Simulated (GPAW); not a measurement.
Runs of GPAW 26.7.0 on CdS (Greenockite). Symmetry: P6_3mc, No. 186, hexagonal system. Conventional cell: a = 4.150 Å, b = 4.150 Å, c = 6.737 Å, α = 90.00°, β = 90.00°, γ = 120.00°. Cd (site symmetry 3m) has 4 S at 2.53 to 2.54 Å as nearest neighbours. S (site symmetry 3m) has 4 Cd at 2.53 to 2.54 Å as nearest neighbours. 

```csv
task,level,potentials or basis,spin,cell,band path,band points,spin axis theta (degrees),spin axis phi (degrees),eigensolver,gap on the mesh (eV),pressure (GPa),relaxed volume (Å³/atom),largest force (eV/Å)
band structure,PBEsol,"PAW data sets generated in the run's folder for this functional, pw","SOC, no magnetisation",as given,"GMKGALHA,LM,KH",60,90,0,-,1.02,-1.2,-,0.06
relaxation of cell and atoms,BLYP+D3,"PAW data sets generated in the run's folder for this functional, pw",off,relaxed,-,-,-,-,davidson,1.09,0.0,25.38,0.01
relaxation of cell and atoms,RPBE+D4,"the program's PAW data sets (release 1.2.1) made for this functional, pw",off,relaxed,-,-,-,-,-,1.37,-0.2,(b),0.03
relaxation of cell and atoms,OLYP+D4,"PAW data sets generated in the run's folder for this functional, pw",off,relaxed,-,-,-,-,davidson,(c),0.0,(d),-
band structure,BP86,"PAW data sets generated in the run's folder for this functional, pw","SOC, no magnetisation",as given,"GMKGALHA,LM,KH",100,90,0,-,(a),2.0,-,0.06
band structure,M06-L,"GPAW PAW data sets (gpaw-data 1.2.1), pw","SOC, no magnetisation",as given,"GMKGALHA,LM,KH",80,0,0,-,1.71,1.4,-,0.07
```

Alike in all rows: k mesh 5 × 5 × 3; cutoff (eV) 600; smearing fermi-dirac 0.05 eV.

Q: Fill in the values left out.

A: (a) 1.08; (b) 25.07; (c) 1.75; (d) 24.41.

Caveats: spin-orbit coupling was added after a scalar SCF, so levels and gaps hold it while energy, forces, pressure and moments don't (some runs); this program's spin-orbit splittings come out too wide for heavy elements (some runs); the real-space grid changes only in steps as the cell moves (some runs); the PAW data sets were made with another functional, which shifts forces and pressure a little (some runs).

A k mesh can miss the band edges, and rows without SOC leave out spin-orbit coupling on Cd.

Runs at the PBE level aren't shown here.

Wall time of the runs with 4 atoms in the input: BLYP+D3 cell relaxation, 1.9 min; RPBE+D4 cell relaxation, 2.2 min; PBEsol band structure, 2.3 min; OLYP+D4 cell relaxation, 3.3 min; BP86 band structure, 3.6 min; M06-L band structure, 13 min. They ran on one thread of Arm Neoverse V1. Each time covers all that its run computed. The hosts were shared with other jobs.
